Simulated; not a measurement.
A crystal relaxed with r2SCAN in a PAW code has space group R-3c:H (No. 167) and a = 5.297 Å, c = 14.601 Å.

```json
{"atom": "Xx", "site": "6b", "x": "0.0000", "y": "0.0000", "z": "0.5000"}
{"atom": "F", "site": "18e", "x": "0.9663", "y": "0.6667", "z": "0.4167"}
```

The r2SCAN gap is indirect, 5.13 eV (F to Γ), below the direct gap of 5.18 eV at Γ. The HSE06 gap is indirect, 6.46 eV (F to Γ), below the direct gap of 6.47 eV at Γ. Least and direct gap differ so little that the kind isn't settled. Meshes: r2SCAN 6×6×6, HSE06 4×4×4. r2SCAN's ε∞ is 2.2 along x and y, 2.3 along z.

Task: Which element is Xx?
A. Al
B. Ga
C. B
D. In

Result: D. Xx is In: InF3 (started from an entry of an open crystallographic database). In is surrounded by 6 F at 2.08 Å; F is surrounded by 2 In at 2.08 Å.

The values are computed, spin-unpolarised, and not measurements.

Spin-orbit coupling is left out, which matters wherever the heavy atoms make up the band edges.

The meshes of the hybrids are coarse, so their gaps aren't converged to the digits shown.

Time and hardware: 8 timed runs behind this (inputs of 8 atoms) took 3.1 s to 2.6 min of wall time each (median 40 s), on 4 threads of Arm Neoverse V1. The hosts were shared with other jobs. The program was a development build.
